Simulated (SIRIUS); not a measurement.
# AlP under changes of volume

One of the cells (20.246 Å³/atom); the others are scaled copies at fixed shape and fractional positions:

```
P Al
1.0
     0.00000    2.72550    2.72550
     2.72550    0.00000    2.72550
     2.72550    2.72550    0.00000
P Al
1 1
Direct
  0.75000 0.75000 0.75000
  0.00000 0.00000 0.00000
```

```yaml
Program: SIRIUS 7.12.0
Functional: BLYP
Potentials_or_basis: all-electron FP-LAPW
Cutoff: 179 eV
Basis: apw+lo standard
k_mesh: 8 × 8 × 8
Occupations: fermi-dirac, width 0.05 eV
Spin: no spin polarisation
```

```tsv
volume (Å³/atom)	energy over the lowest point (meV/atom)	gap on the mesh (eV)
19.031	?	?
19.436	55.78	1.76
19.841	34.80	1.80
20.246	19.24	1.83
20.651	8.57	1.87
21.056	2.32	1.90
21.461	0.00	1.93
```

Question: What does the run at 19.031 Å³/atom give?

Answer: Energy over the lowest point 82.69 meV/atom; gap on the mesh 1.71 eV.

Worked out: A Birch-Murnaghan fit of order 3 (a polynomial in V^(-2/3)) to the other rows has its minimum at 21.51 Å³/atom, just outside them, with B0 = V·E''(V) = 74 GPa and B' = 4.5. It gives 82.82 meV/atom at 19.031 Å³/atom, against the run's 82.69. A straight line through the other rows of the gap, of slope 1.72 eV per unit of ln V, extrapolates to 1.73 eV, against the run's 1.71.

Energies are extrapolated to zero smearing.

A mesh can miss the band edges.

Run times: 7 timed runs behind this (BLYP equation of state; inputs of 2 atoms) took 27 to 31 s of wall time each (median 29 s), on one thread of Arm Neoverse V2. The hosts were shared with other jobs.
